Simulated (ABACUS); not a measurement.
# Ge (Fd-3m) in ABACUS: further runs

One crystal, Ge, is run at these levels: PBEsol, MS2; tasks: single point.

All numbers are computed with ABACUS 3.10.1; they aren't measurements. Logs are shortened: lines on timing, memory, paths and dates and some standing lists are left out, and cuts for length are marked.

**What was measured.**

“Temperature-dependent photoluminescence in Ge: experiment and theory”, 2020, arxiv:2003.00143 reports, for a bulk crystal of Ge at 0 K: band gap 0.744 eV (indirect).

How close the calculation comes is told below.

### Step 1. The crystal as given

It takes space group Fd-3m (No. 227, cubic). Conventional cell: a = 5.658 Å, b = 5.658 Å, c = 5.658 Å, α = 90.00°, β = 90.00°, γ = 90.00°. Ge (site symmetry -43m) is surrounded by 4 Ge at 2.45 Å.

### Step 2. Single point, PBEsol

The input, run_abacus.py:

```python
"""ABACUS run from a structure file: ASE reads it, the script writes STRU, KPT and INPUT."""
import re
import subprocess
from ase.io import read
from ase.units import Bohr

atoms = read("Ge.xyz")
atoms = atoms[(-atoms.numbers).argsort(kind="stable")]  # ABACUS lists atoms element by element
pseudo = {'Ge': 'ge_pbe_v1.4.uspp.F.UPF'}
orbital = {}
magmoms = None
kmesh = [6, 6, 6]
params = {
    'suffix': 'Ge',
    'calculation': 'scf',
    'basis_type': 'pw',
    'pseudo_dir': './',
    'symmetry': 1,
    'dft_functional': 'pbesol',
    'ecutwfc': 55,
    'pseudo_rcut': 10,
    'nspin': 1,
    'nbands': 24,
    'ks_solver': 'dav',
    'smearing_method': 'fd',
    'smearing_sigma': 0.00367493,
    'scf_thr': 1e-08,
    'scf_nmax': 100,
    'mixing_type': 'broyden',
    'mixing_beta': 0.7,
    'cal_force': 1,
    'cal_stress': 1,
    'ecutrho': 440,
    'out_chg': 1,
    'kpar': 4,
}

symbols = atoms.get_chemical_symbols()
elements = list(dict.fromkeys(symbols))
lines = ["ATOMIC_SPECIES"] + [f"{e} {atoms.get_masses()[symbols.index(e)]:.4f} {pseudo[e]}" for e in elements]
if orbital:
    lines += ["", "NUMERICAL_ORBITAL"] + [orbital[e] for e in elements]
lines += ["", "LATTICE_CONSTANT", f"{1 / Bohr:.10f}", "", "LATTICE_VECTORS"]
lines += [" ".join(f"{x:.10f}" for x in v) for v in atoms.cell]
lines += ["", "ATOMIC_POSITIONS", "Direct"]
for e in elements:
    lines += ["", e, "0.0", str(symbols.count(e))]
    for i, p in enumerate(atoms.get_scaled_positions(wrap=False)):
        if symbols[i] == e:
            mag = "" if magmoms is None else " mag " + " ".join(str(x) for x in (magmoms[i] if isinstance(magmoms[i], list) else [magmoms[i]]))
            lines.append(" ".join(f"{x:.10f}" for x in p) + " 1 1 1" + mag)
open("STRU", "w").write("\n".join(lines) + "\n")
open("KPT", "w").write("K_POINTS\n0\nGamma\n%d %d %d 0 0 0\n" % tuple(kmesh))
open("INPUT", "w").write("INPUT_PARAMETERS\n" + "".join(f"{k:<20s}{v}\n" for k, v in params.items()))

done = subprocess.run(['mpirun', '-np', '4', 'abacus'])
if done.returncode:
    raise SystemExit(done.returncode)
log = open("OUT.Ge/running_scf.log").read()
print("final energy (eV):", re.findall(r"FINAL_ETOT_IS (\S+)", log))
```

The input, Ge.xyz:

```xyz
2
Lattice="0.0000000000 2.8289100000 2.8289100000 2.8289100000 0.0000000000 2.8289100000 2.8289100000 2.8289100000 0.0000000000" Properties=species:S:1:pos:R:3 pbc="T T T"
Ge     4.2433650000      4.2433650000      4.2433650000
Ge     2.8289100000      2.8289100000      2.8289100000
```

Potentials or basis: SSSP 1.3 efficiency PBE, plane waves.

The run is started by

```console
$ OMP_NUM_THREADS=1 python run_abacus.py > log
```

running log:

```text
ABACUS v3.10.1

               Atomic-orbital Based Ab-initio Computation at UStc

 ------------------------------------------------------------------------------------

 READING GENERAL INFORMATION
                           global_out_dir = OUT.Ge/
                           global_in_card = INPUT
                               pseudo_dir = ./
                              orbital_dir =
                                    DSIZE = 4
                                    GSIZE = 1

 READING UNITCELL INFORMATION
                                    ntype = 1
                  lattice constant (Bohr) = 1.88973
              lattice constant (Angstrom) = 1

 READING ATOM TYPE 1
                               atom label = Ge
                      L=0, number of zeta = 1
                      L=1, number of zeta = 1
                      L=2, number of zeta = 1
             number of atom for this type = 2

                        TOTAL ATOM NUMBER = 2
DIRECT COORDINATES
    atom                   x                   y                   z     mag                  vx                  vy                  vz
taud_Ge1            0.7500000000        0.7500000000        0.7500000000  0.0000        0.0000000000        0.0000000000        0.0000000000
taud_Ge2            0.5000000000        0.5000000000        0.5000000000  0.0000        0.0000000000        0.0000000000        0.0000000000

                          Volume (Bohr^3) = 305.551
                             Volume (A^3) = 45.278

 Lattice vectors: (Cartesian coordinate: in unit of a_0)
                   +0            +2.82891            +2.82891
             +2.82891                  +0            +2.82891
             +2.82891            +2.82891                  +0
 Reciprocal vectors: (Cartesian coordinate: in unit of 2 pi/a_0)
            -0.176747           +0.176747           +0.176747
            +0.176747           -0.176747           +0.176747
            +0.176747           +0.176747           -0.176747
 The esolver type has been set to : ksdft_pw

                PAO radial cut off (Bohr) = 10

 Read in pseudopotential file is ge_pbe_v1.4.uspp.F.UPF
                     pseudopotential type = US
          exchange-correlation functional = PBE
                 nonlocal core correction = 1
                        valence electrons = 14
                                     lmax = 2
                           number of zeta = 3
                     number of projectors = 6
                           L of projector = 0
                           L of projector = 0
                           L of projector = 1
                           L of projector = 1
                           L of projector = 2
                           L of projector = 2
 XC functional updated to : pbesol
          exchange-correlation functional = PBESOL
     initial pseudo atomic orbital number = 18

 SETUP THE ELECTRONS NUMBER
            electron number of element Ge = 14
      total electron number of element Ge = 28
            AUTOSET number of electrons:  = 28
                           occupied bands = 14
                                   NBANDS = 24
                                   NLOCAL = 18

%%%%%%%%%%%%%%%%%%%%%%%%%%%%%%%%%%%%%%%%%%%%%%%%%%%%%%%%%%%%%%%%%%%%%%%%%%%%%%%%%%%%%%%%%%%%%%%%%%%%%%%%%%
 Warning: the number of valence electrons in pseudopotential > 4 for Ge: [Ar] 3d10 4s2 4p2
 Pseudopotentials with additional electrons can yield (more) accurate outcomes, but may be less efficient.
 If you're confident that your chosen pseudopotential is appropriate, you can safely ignore this warning.
%%%%%%%%%%%%%%%%%%%%%%%%%%%%%%%%%%%%%%%%%%%%%%%%%%%%%%%%%%%%%%%%%%%%%%%%%%%%%%%%%%%%%%%%%%%%%%%%%%%%%%%%%%

 SETUP THE PLANE WAVE BASIS
 energy cutoff for charge/potential (unit:Ry) = 220
            fft grid for charge/potential = [ 36, 36, 36 ]
                        fft grid division = [ 1, 1, 1 ]
        big fft grid for charge/potential = [ 54, 54, 54 ]
                                     nbxx = 157464
                                     nrxx = 46656

 SETUP PLANE WAVES FOR CHARGE/POTENTIAL
                    number of plane waves = 16865
                         number of sticks = 859

 PARALLEL PW FOR CHARGE/POTENTIAL
     PROC   COLUMNS(POT)             PW
        1            859          16865
 --------------- sum -------------------
        1            859          16865
                            number of |g| = 214
                                  max |g| = 19.837
                                  min |g| = 0

 energy cutoff for dense charge/potential (unit:Ry) = 440
      fft grid for dense charge/potential = [ 54, 54, 54 ]
                                     nrxx = 157464

 SETUP PLANE WAVES FOR dense CHARGE/POTENTIAL
                    number of plane waves = 47591
                         number of sticks = 1735

[... 41 lines left out ...]
                   SPACE GROUP OPERATIONS = 48
                                       C2 = 3
                                       C3 = 8
                                       C4 = 0
                                       C6 = 0
                                       S1 = 6
                                       S3 = 0
                                       S4 = 6
                                       S6 = 0
                              POINT GROUP = T_d
               POINT GROUP IN SPACE GROUP = O_h

 SETUP K-POINTS
                                    nspin = 1
                   Input type of k points = Monkhorst-Pack(Gamma)
                                   nkstot = 216
                       right hand lattice = 1
(for reciprocal lattice: )
                             BRAVAIS TYPE = 2
                     BRAVAIS LATTICE NAME = 02. Cubic I (body-centered)
                                    ibrav = 2
                       right hand lattice = 1
(for k-lattice: )
                             BRAVAIS TYPE = 2
                     BRAVAIS LATTICE NAME = 02. Cubic I (body-centered)
                                    ibrav = 2
                       right hand lattice = 1
                        ROTATION MATRICES = 48
                               nkstot_ibz = 16
K-POINTS REDUCTION ACCORDING TO SYMMETRY
     IBZ    DIRECT_X    DIRECT_Y    DIRECT_Z  WEIGHT  ibz2bz
       1  0.00000000  0.00000000  0.00000000  0.0046       0
       2  0.16666667  0.16666667  0.16666667  0.0370       1
       3  0.33333333  0.33333333  0.33333333  0.0370       2
       4  0.50000000  0.50000000  0.50000000  0.0185       3
       5  0.16666667  0.16666667  0.00000000  0.0278       7
       6  0.33333333  0.33333333  0.16666667  0.1111       8
[... 8 lines left out ...]
      15  0.50000000  0.33333333 -0.33333333  0.1111      52
      16  0.50000000  0.33333333 -0.16666667  0.0556      58

                               nkstot now = 16
[... K-POINTS DIRECT COORDINATES: 16 rows ...]

           k-point number in this process = 4
       minimum distributed K point number = 4
[... stars of the k points ...]

[... K-POINTS CARTESIAN COORDINATES: 4 rows ...]

[... K-POINTS DIRECT COORDINATES: 4 rows ...]

 SETUP PLANE WAVES FOR WAVE FUNCTIONS
     energy cutoff for wavefunc (unit:Ry) = 55
              fft grid for wave functions = [ 36, 36, 36 ]
                    number of plane waves = 2637
                         number of sticks = 253

 PARALLEL PW FOR WAVE FUNCTIONS
     PROC   COLUMNS(POT)             PW
        1            253           2637
 --------------- sum -------------------
        1            253           2637

 SETUP NONLOCAL PSEUDOPOTENTIALS IN PLANE WAVE BASIS
 Ge non-local projectors:
 projector 1 L=0
 projector 2 L=0
 projector 3 L=1
 projector 4 L=1
 projector 5 L=2
 projector 6 L=2
      TOTAL NUMBER OF NONLOCAL PROJECTORS = 36

 Init Non-Local PseudoPotential table :
 Init Non-Local-Pseudopotential done.

                                     npwx = 2120

 Make real space PAO into reciprocal space.
       max mesh points in Pseudopotential = 695
     dq(describe PAO in reciprocal space) = 0.01
                                    max q = 894

 number of pseudo atomic orbitals for Ge is 3
WARNING: norm of atomic wavefunction # 3 of atomic type Ge is 0.999782, renormalized

 -------------------------------------------
 SELF-CONSISTENT
 -------------------------------------------
                                 init_chg = atomic

 PW ALGORITHM --------------- ION=   1  ELEC=   1--------------------------------

 Notice: Threshold on eigenvalues was too large.
 hsover_error=0.28 > DRHO=0.0371016
 Origin diag ethr = 0.01
 New diag ethr = 0.000132506

 Density error is 0.0373692755854
                          Error Threshold = 0.000132505714919
----------------------------------------------------------
     Energy           Rydberg                 eV
----------------------------------------------------------
 E_KohnSham     -426.1132026831      -5797.5675495196
 E_Harris       -426.2606209730      -5799.5732782515
 E_Fermi        0.5918702599         8.0528080116
----------------------------------------------------------
[... 51 lines left out ...]
 Density error is 4.72079107767e-09
                          Error Threshold = 3.53061384027e-10
----------------------------------------------------------
     Energy           Rydberg                 eV
----------------------------------------------------------
 E_KohnSham     -426.1143069396      -5797.5825736997
 E_KS(sigma->0) -426.1142335437      -5797.5815750976
 E_Harris       -426.1134147904      -5797.5704353863
 E_band         -22.2061358064       -302.1299775288
 E_one_elec     -278.0507993373      -3783.0752044420
 E_Hartree      164.8211527055       2242.5068277233
 E_xc           -115.3837554385      -1569.8765306014
 E_Ewald        -197.5007580776      -2687.1356691753
 E_entropy(-TS) -0.0001467918        -0.0019972044
 E_descf        0.0000000000         0.0000000000
 E_exx          0.0000000000         0.0000000000
 E_Fermi        0.6141781906         8.3563229790
----------------------------------------------------------

 charge density convergence is achieved
 final etot is -5797.5825737 eV
 EFERMI = 8.356322979 eV

 STATE ENERGY(eV) AND OCCUPATIONS    NSPIN == 1
 1/4 kpoint (Cartesian) = 0.0000 0.0000 0.0000 (2085 pws)
       1       -16.3157     0.00925926
       2       -16.3157     0.00925926
       3       -16.3157     0.00925926
       4       -16.2792     0.00925926
       5       -16.2792     0.00925926
       6       -16.0652     0.00925926
[... 94 lines left out ...]
      23        20.7635        0.00000
      24        20.7635        0.00000

------------------------------------------------------------------------------------------
 TOTAL-FORCE (eV/Angstrom)
------------------------------------------------------------------------------------------
                       Ge1         0.0000000000         0.0000000000         0.0000000000
                       Ge2         0.0000000000         0.0000000000         0.0000000000
------------------------------------------------------------------------------------------

----------------------------------------------------------------
 TOTAL-STRESS (KBAR)
----------------------------------------------------------------
         7.2043605600         0.0000000000         0.0000000000
         0.0000000000         7.2043605600        -0.0000000000
        -0.0000000000        -0.0000000000         7.2043605600
----------------------------------------------------------------
 TOTAL-PRESSURE: 7.204361 KBAR

 --------------------------------------------
 !FINAL_ETOT_IS -5797.5825736997467175 eV
 --------------------------------------------
```

It took 11 s on 4 MPI ranks of Intel Xeon 6975P-C (Granite Rapids), shared host; peak memory 0.96 GiB.

Results:

| Item | Value |
| --- | --- |
| Free energy | -5797.5826 eV |
| Pressure | 0.7 GPa |
| Band gap on the k mesh | none (metal or under the smearing width) |

Caveat: the potentials were made for another functional, which shifts forces and pressure; this crystal is a semiconductor, whose small gap the functional closes, so the metal is an error of the method.

### Step 3. Single point, MS2

Changes to run_abacus.py since step 2:

```diff
@@ -6,8 +6,8 @@
 
-atoms = read("Ge.xyz")
+atoms = read("POSCAR")
 atoms = atoms[(-atoms.numbers).argsort(kind="stable")]  # ABACUS lists atoms element by element
-pseudo = {'Ge': 'ge_pbe_v1.4.uspp.F.UPF'}
+pseudo = {'Ge': 'Ge_ONCV_PBE-1.2.upf'}
 orbital = {}
 magmoms = None
-kmesh = [6, 6, 6]
+kmesh = [5, 5, 5]
 params = {
@@ -18,4 +18,4 @@
     'symmetry': 1,
-    'dft_functional': 'pbesol',
-    'ecutwfc': 55,
+    'dft_functional': 'MGGA_X_MS2+GGA_C_REGTPSS',
+    'ecutwfc': 91,
     'pseudo_rcut': 10,
@@ -32,3 +32,3 @@
     'cal_stress': 1,
-    'ecutrho': 440,
+    'mixing_tau': 1,
     'out_chg': 1,
```

The input, POSCAR:

```
Ge
1.0
    0.0000000000      2.8289100000      2.8289100000
    2.8289100000      0.0000000000      2.8289100000
    2.8289100000      2.8289100000      0.0000000000
Ge
2
Direct
    0.7500000000      0.7500000000      0.7500000000
    0.5000000000      0.5000000000      0.5000000000
```

Potentials or basis: SG15 ONCV 1.2 PBE, plane waves.

The run is started by

```console
$ OMP_NUM_THREADS=1 python run_abacus.py > log
```

Wall time 21 s (4 MPI ranks of Intel Xeon 6975P-C (Granite Rapids), shared host); peak memory 0.4 GiB.

The run converged. Its results:

```
Free energy            : -3808.2724 eV
Pressure               : 39.8 GPa
Band gap on the k mesh : 0.72 eV, direct
```

Levels at points of the mesh, in eV from the valence-band top:
```
           k point  band 11  band 12  band 13  band 14  band 15  band 16  band 17  band 18
(0.00, 0.00, 0.00)   -12.93     0.00     0.00     0.00     0.72     2.92     2.92     2.92
```

Caveat: the pressure on the cell as given is tens of GPa; the potentials were made for another functional, which shifts forces and pressure; an odd mesh through Γ misses points on the zone boundary, where band edges often lie.

### Step 4. Against experiment

Step 2. A measured gap of Ge is 0.744 eV (indirect; 0 K; “Temperature-dependent photoluminescence in Ge: experiment and theory”, 2020, arxiv:2003.00143); the calculated 0.00 eV misses it by -0.74 eV. 3 values of this kind are on record (0.666 to 0.807 eV); this one was drawn at random among those near their median. Spin-orbit coupling on Ge is left out. The value is that of PBEsol on a finite k mesh, which can miss the band edges, without temperature or zero-point motion. Semilocal functionals fall short of measured gaps as a rule.

Step 3. The gap isn't set beside the measured one, since this odd mesh misses points on the zone boundary.
